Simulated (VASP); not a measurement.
A run of VASP 6.6.1 is set up as follows.

The input INCAR:

```
SYSTEM = HCl
PREC = Accurate
ENCUT = 520
EDIFF = 1E-6
ISMEAR = 0
SIGMA = 0.1
LREAL = .FALSE.
LASPH = .TRUE.
NELM = 100
ALGO = Fast
ISIF = 2
LWAVE = .FALSE.
LCHARG = .FALSE.
GGA = PE
NBANDS = 11
```

File KPOINTS:

```
Automatic mesh
0
G
  12 12 12
  0 0 0
```

The input POSCAR:

```
HCl
1.0
    0.0249386250      2.7911550000      2.7663258750
    2.7595642500      0.0359981250      2.7552663750
    2.7518718750      2.7724031250      0.0436905000
H Cl
1 1
Direct
   -0.0259433790     -0.0288146119      0.0272730594
    0.5259433790      0.5288146119      0.4727269406
```

Potentials or basis: VASP PAW PBE potentials, release 64 (H, Cl).

The run is started by

```bash
$ cat potpaw_PBE.64/H/POTCAR potpaw_PBE.64/Cl/POTCAR > POTCAR
$ mpirun -np 1 vasp_std > vasp.out
```

**Question.** Predict the band gap on the k mesh.

**Answer.** 0.30 eV, indirect (least direct gap 0.30 eV).

**Question.** What does it give for the largest force?

**Answer.** 1.153 eV/Å.

**Question.** Predict the pressure.

**Answer.** -9.0 GPa.

Forces in eV/Å, atoms in the order of the input:
```
H   -0.042 -0.009 -1.153
Cl   0.042  0.009  1.153
```

Caveat: forces of over 1 eV/Å show positions far from the minimum, so gaps and moduli don't describe the material at rest. A k mesh can miss the band edges.

The PBE single point behind this (2 atoms in its input) took 2.7 min of wall time on one MPI rank of Intel Xeon 6975P-C (Granite Rapids). The host was shared with other jobs.
